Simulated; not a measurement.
# Sc on a Ga site in GaAs, calculated

Level of theory: PBEsol, no spin polarisation, scalar-relativistic; plane waves to 420 eV (PAW set soft_2), k-mesh 2×2×2 shifted by half a step.

The relaxed host crystal (Kohn–Sham gap 0.43 eV):

```yaml
crystal:
  lattice:
    - [0.00000, 2.82893, 2.82893]
    - [2.82893, 0.00000, 2.82893]
    - [2.82893, 2.82893, 0.00000]
  atoms:
    - { symbol: Ga, position: [0.00000, 0.00000, 0.00000] }
    - { symbol: As, position: [0.25000, 0.25000, 0.25000] }
```

Supercell of 32 atoms, rows of the matrix [[-1,3,-1],[-1,-1,-1],[-1,-1,3]] times the cell vectors; Sc on a Ga site at (0.000, 0.000, 0.000) in fractions of the cell above. Atoms are relaxed at the host's cell.

Distances from the Sc atom (Å), by shell of the perfect crystal:

```csv
shell,perfect crystal,"relaxed, charge 0"
4 As,2.45,2.57
```

| charge | gap of the cell on the mesh (eV) | carriers |
| --- | --- | --- |
| 0 | 1.85 | none in the bands |

On this mesh the host's own supercell has a gap of 2.03 eV.

Formation energy of the neutral defect: -0.41 eV, taking atoms from and to the elements' standard states (no corrections for gases), so it belongs to those chemical potentials alone.

A negative value doesn't mean that the atoms enter by themselves: with the elements as reservoirs, compounds of them would form first.

Relaxed cell at charge 0:

```
GaAs Sc_Ga charge 0
1.0
     5.6579   -5.6579    5.6579
    -5.6579   -5.6579   -5.6579
     5.6579    5.6579   -5.6579
Sc Ga As
1 15 16
Direct
  0.2500 0.2500 0.5000
  0.5017 0.2500 0.2470
  0.5017 0.9970 0.5000
  0.7500 0.2500 0.0000
  0.7452 0.9983 0.2483
  0.7500 0.7500 0.5000
  0.9970 0.2500 0.7517
  0.9983 0.9983 0.9952
  0.9983 0.7452 0.2483
  0.9970 0.5017 0.5000
  0.2500 0.9970 0.7517
  0.2500 0.7500 0.0000
  0.2500 0.5017 0.2470
  0.5030 0.7548 0.7530
  0.5030 0.5030 0.0048
  0.7548 0.5030 0.7530
  0.5127 0.5127 0.7627
  0.7482 0.5009 0.5000
  0.7482 0.2500 0.7509
  0.9991 0.4973 0.2491
  0.9873 0.2500 0.5000
  0.9991 0.9991 0.7473
  0.2500 0.5009 0.9982
  0.2500 0.2500 0.2373
  0.2500 0.9873 0.5000
  0.2500 0.7482 0.7509
  0.5009 0.2500 0.9982
  0.4973 0.9991 0.2491
  0.5009 0.7482 0.5000
  0.7518 0.0027 0.0018
  0.7518 0.7518 0.2527
  0.0027 0.7518 0.0018
```

Caveats: semilocal functionals make gaps too small, which shifts levels too; small supercell, so energies and levels can be off by tenths of an eV; the atoms kept the symmetry of the start, so a distorted state could lie lower.

Time and hardware: 4 of the runs behind this (inputs of 2 to 32 atoms) took 1.6 to 43 s of wall time each, on 8 threads of Arm Neoverse V1. For example: PBEsol cell relaxation (2 atoms), 3.3 s; PBEsol single point (32 atoms), 9.8 s; PBEsol relaxation (32 atoms), 43 s. Launch command: `dft run input.yaml --threads 8 --pin off --max-ram 16384MiB --backend cpu --events-out ev --progress --plain --runs-dir out`. This isn't a like-for-like benchmark. The machines were shared, so the times are rough. The program was a development build.
